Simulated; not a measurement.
Theory: DFT PBE+D3(BJ), scalar-relativistic, plane waves, PAW. All cells share a 420 eV cutoff and Γ-centred k meshes spaced at most about 0.3 Å⁻¹ (about 0.25 or finer for metals, 2π included). No spin polarisation.

All energies are static (0 K, no zero-point motion).

Question: Which of these relaxed structures of RbSb2 is the lowest in energy?
A.

```
CELL_PARAMETERS angstrom
6.92484 -2.07995 0.00000
6.92484 2.07995 0.00000
-2.08401 0.00000 8.20788
ATOMIC_POSITIONS crystal
Rb 0.83261 0.83261 0.30010
Rb 0.16739 0.16739 0.69990
Sb 0.56359 0.56359 0.31810
Sb 0.90302 0.90302 0.89247
Sb 0.09698 0.09698 0.10753
Sb 0.43641 0.43641 0.68190
```

B.

```
CELL_PARAMETERS angstrom
4.72080 0.00000 0.00000
-2.36040 4.08833 0.00000
0.00000 0.00000 12.58367
ATOMIC_POSITIONS crystal
Rb 0.66667 0.33333 0.12812
Rb 0.33333 0.66667 0.62812
Sb 0.33333 0.66667 0.93111
Sb 0.00000 0.00000 0.34170
Sb 0.66667 0.33333 0.43111
Sb 0.00000 0.00000 0.84170
```

Answer: A. The other, B, lies 96 meV/atom higher. Forms: A C2/m; B P6_3mc. Counting Sb atoms around Rb (those within 1.25 times the shortest such distance or 1.15 times the sum of covalent radii; a plus sign parts nearer from farther groups): A has Rb 8+1; B has Rb 7+3. A holds Sb–Sb chains (shortest 2.85 Å); B holds Sb–Sb nets (shortest 2.95 Å). Origin: A, reached from a Materials Project cell; B, invented.

Spin–orbit coupling, which can matter for Sb, is left out. Cells relaxed within their symmetry can be saddle points. Some candidate types were left out of the draw beforehand, so a known form may be missing.
